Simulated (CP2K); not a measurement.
Runs of CP2K 2026.2 on MgS (Niningerite). Symmetry: Fm-3m, No. 225, cubic system. Conventional cell: a = 5.203 Å, b = 5.203 Å, c = 5.203 Å, α = 90.00°, β = 90.00°, γ = 90.00°. S (site symmetry m-3m) has 6 Mg at 2.60 Å as nearest neighbours. Mg (site symmetry m-3m) has 6 S at 2.60 Å as nearest neighbours. 

| task | level | potentials or basis | cell | k mesh | smearing | EPS_DEFAULT | k points reduced by the point group | NGRIDS | points a segment of the path (NPOINTS) | bands added on the path | gap on the mesh (eV) | pressure (GPa) |
| --- | --- | --- | --- | --- | --- | --- | --- | --- | --- | --- | --- | --- |
| single point | revPBE | POTENTIAL_UZH S GTH-PBE-q6, Mg GTH-PBE-q10; TZVP-MOLOPT-PBE-GTH basis | as given | 9 × 9 × 9 | fermi-dirac 0.05 eV | 1.0E-9 | yes | 4 | - | - | 3.01 | (b) |
| single point | SCAN | POTENTIAL_UZH S GTH-PBE-q6, Mg GTH-PBE-q10; TZVP-MOLOPT-PBE-GTH basis | as given | 9 × 9 × 9 | fermi-dirac 0.05 eV | 1.0E-9 | yes | 4 | - | - | (c) | 0.8 |
| band structure | TB-mBJ | POTENTIAL_UZH S GTH-PBE-q6, Mg GTH-PBE-q10; TZVP-MOLOPT-PBE-GTH basis | as given | 9 × 9 × 9 | fermi-dirac 0.01 eV | 1.0E-10 | yes | 5 | 6 | 2 | 3.11 | - |
| band structure | TB-mBJ | POTENTIAL_UZH S GTH-PBE-q6, Mg GTH-PBE-q10; TZVP-MOLOPT-PBE-GTH basis | as given | 9 × 9 × 9 | fermi-dirac 0.05 eV | 1.0E-9 | yes | 4 | 6 | 2 | 3.11 | - |
| band structure | LDA | GTH_POTENTIALS S GTH-PADE-q6, Mg GTH-PADE-q10; TZVP-MOLOPT-PBE-GTH basis | as given | 9 × 9 × 9 | fermi-dirac 0.05 eV | 1.0E-9 | yes | 5 | 6 | 2 | 2.61 | -1.6 |
| relaxation of cell and atoms | PBE+D3 | POTENTIAL_UZH S GTH-PBE-q6, Mg GTH-PBE-q10; DZVP-MOLOPT-PBE-GTH basis | relaxed | 7 × 7 × 7 | fermi-dirac 0.05 eV | 1.0E-9 | - | 4 | - | - | 2.82 | 0.0 |
| band structure | r2SCAN | POTENTIAL_UZH S GTH-SCAN-q6, Mg GTH-SCAN-q10; TZVP-MOLOPT-SCAN-GTH basis | as given | 9 × 9 × 9 | fermi-dirac 0.1 eV | 1.0E-9 | yes | 5 | 10 | 4 | 3.61 | (a) |

Alike in all rows: no spin polarisation.

Question: Estimate the missing entries.

Answer: (a) 1.0; (b) 4.2; (c) 3.50.

Caveats: the basis of atomic orbitals isn't converged, which shifts pressures, moduli and gaps; the potentials were made for another functional, which shifts forces and pressure (some runs); the mesh misses the band edges, which the band path finds closer together (some runs); an odd mesh through Γ misses points on the zone boundary, where band edges often lie (some runs); this is a model potential without an energy functional, so only levels have meaning (some runs); the run breaks the cell's symmetry a little (some runs).

Not every run made on this cell is shown here.

Wall-clock times with 2 atoms in the input: LDA band structure, 13 s on one thread; revPBE single point, 23 s on one thread; r2SCAN band structure, 26 s on one thread; TB-mBJ band structure (2 runs), 35 to 62 s each on 1 to 2 threads; SCAN single point, 55 s on one thread; PBE+D3 cell relaxation, 66 s on one thread. They ran on Arm Neoverse V1 or Arm Neoverse V2. Launch command of the longest: `OMP_NUM_THREADS=1 cp2k.psmp -i mgs_vcrelax.inp -o mgs_vcrelax.out`. The times give a sense of scale, and aren't a controlled comparison. The hosts were shared with other jobs.
